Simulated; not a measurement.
**CaPHO₄: a ladder of calculations**

Cell of run 1: a Materials Project structure (computed, not necessarily an observed phase), atoms as given.

```yaml
crystal:
  lattice:
    - [6.61754, 0.00000, 0.00000]
    - [0.18885, 6.88734, 0.00000]
    - [0.78124, 1.68681, 6.72800]
  atoms:
    - { symbol: Ca, position: [0.56039, 0.70034, 0.27230] }
    - { symbol: Ca, position: [0.43853, 0.28959, 0.73101] }
    - { symbol: Ca, position: [0.16192, 0.83731, 0.66861] }
    - { symbol: Ca, position: [0.83150, 0.18647, 0.33553] }
    - { symbol: H, position: [0.11948, 0.53050, 0.54050] }
    - { symbol: H, position: [0.26223, 0.46569, 0.04604] }
    - { symbol: H, position: [0.74493, 0.53990, 0.94861] }
    - { symbol: H, position: [0.00158, 0.99110, 0.02391] }
    - { symbol: P, position: [0.62122, 0.78924, 0.71642] }
    - { symbol: P, position: [0.37562, 0.20637, 0.27678] }
    - { symbol: P, position: [0.04896, 0.69409, 0.20674] }
    - { symbol: P, position: [0.94260, 0.28894, 0.78907] }
    - { symbol: O, position: [0.78913, 0.27520, 0.65047] }
    - { symbol: O, position: [0.19573, 0.69095, 0.36278] }
    - { symbol: O, position: [0.08204, 0.10550, 0.83113] }
    - { symbol: O, position: [0.94061, 0.90585, 0.16102] }
    - { symbol: O, position: [0.66760, 0.67366, 0.93446] }
    - { symbol: O, position: [0.33441, 0.32849, 0.05953] }
    - { symbol: O, position: [0.50495, 0.64593, 0.63035] }
    - { symbol: O, position: [0.48576, 0.34710, 0.37079] }
    - { symbol: O, position: [0.82017, 0.85824, 0.59176] }
    - { symbol: O, position: [0.17486, 0.13631, 0.39725] }
    - { symbol: O, position: [0.47815, 0.95811, 0.74278] }
    - { symbol: O, position: [0.51914, 0.03833, 0.24869] }
    - { symbol: O, position: [0.16902, 0.66972, 0.01457] }
    - { symbol: O, position: [0.84538, 0.33510, 0.98024] }
    - { symbol: O, position: [0.88103, 0.54325, 0.28669] }
    - { symbol: O, position: [0.10157, 0.46592, 0.69011] }
```

Atom numbers follow the list; atoms alike are taken as one site, whose name carries the number of the first.

All runs are DFT with the program (plane waves and PAW, scalar-relativistic unless spin–orbit coupling is named, Γ-centred meshes, Fermi–Dirac smearing where given) in this cell.

Run 1: PBE, atoms as given; 420 eV, 3×3×3 k-points, smearing 0.02 eV.
Run 2: r2SCAN, atoms as given; 500 eV, 3×3×3 k-points, smearing 0.02 eV.
Run 3: PBEsol, atoms as given; 420 eV, 3×3×3 k-points, smearing 0.02 eV.

```tsv
run	O16 V_zz (η)	O17 V_zz (η)	O18 V_zz (η)	O28 V_zz (η)
1	9.44 (1.00)	10.77 (0.94)	10.82 (0.92)	10.72 (0.62)
2	?	?	?	?
3	9.19 (0.99)	10.48 (0.94)	10.53 (0.92)	10.39 (0.61)
```

V_zz in 10²¹ V/m²; 4 of the 28 sets of like atoms are followed.

(1) Estimate the row of run 2.

## Answers

(1) O16: 9.60 (0.99); O17: 10.94 (0.94); O18: 11.00 (0.91); O28: 10.91 (0.63). It lies nearest to run 1, from whose tensors on these sites it differs by 0.24 at most (largest principal value of the difference, on O28).

In runs 1, 2, 3 the atoms aren't at the calculated equilibrium (largest force 0.97, 0.32, 0.88 eV/Å). The cell isn't the equilibrium one in run 1 (calculated pressure 6 GPa), and the entry's cell may itself be off.

Run times: 3 timed runs behind this (inputs of 28 atoms) took 92 s to 2.9 min of wall time each, on one thread of Arm Neoverse V2. Launch command: `dft run input.yaml --threads 1 --pin off --max-ram 2560MiB --backend cpu --events-out ev --progress --plain --runs-dir out`. The hosts were shared, and the program was a development build.
